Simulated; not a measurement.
Starting structure of a cell relaxation (symmetry kept):

```
Fe S
1.0
     3.56215    0.00000    0.00000
     0.00000    3.56215    0.00000
     0.00000    0.00000    4.88325
Fe S
2 2
Direct
  0.00000 0.00000 0.00000
  0.50000 0.50000 0.00000
  0.50000 0.00000 0.24918
  0.00000 0.50000 0.75082
```

Level of theory: DFT PBE+D3(BJ), scalar-relativistic, plane waves, PAW.

Settings: cutoff 420 eV, Γ-centred mesh 12×12×10 on the computed 4-atom cell, Gaussian smearing of 0.10 eV; no spin polarisation.

**Question.** What does it relax to?

**Answer.** The volume decreases by 0.02 Å³/atom to 15.47 Å³/atom, and the energy changes by under 0.1 meV/atom. Final structure:
```cif
data_structure
_symmetry_space_group_name_H-M 'P 1'
_symmetry_Int_Tables_number 1
_cell_length_a 3.5658
_cell_length_b 3.5658
_cell_length_c 4.8676
_cell_angle_alpha 90.000
_cell_angle_beta 90.000
_cell_angle_gamma 90.000
_cell_volume 61.89
loop_
_atom_site_label
_atom_site_type_symbol
_atom_site_fract_x
_atom_site_fract_y
_atom_site_fract_z
_atom_site_occupancy
Fe1 Fe 0.00000 0.00000 0.00000 1
Fe2 Fe 0.50000 0.50000 0.00000 1
S1 S 0.50000 0.00000 0.24902 1
S2 S 0.00000 0.50000 0.75098 1
```

This form isn't the usual stable structure of the compound, though it has been observed.

Cost: 1 run of about 0.54 core-minutes, on Intel Xeon 6975P-C (Granite Rapids) (shared hosts).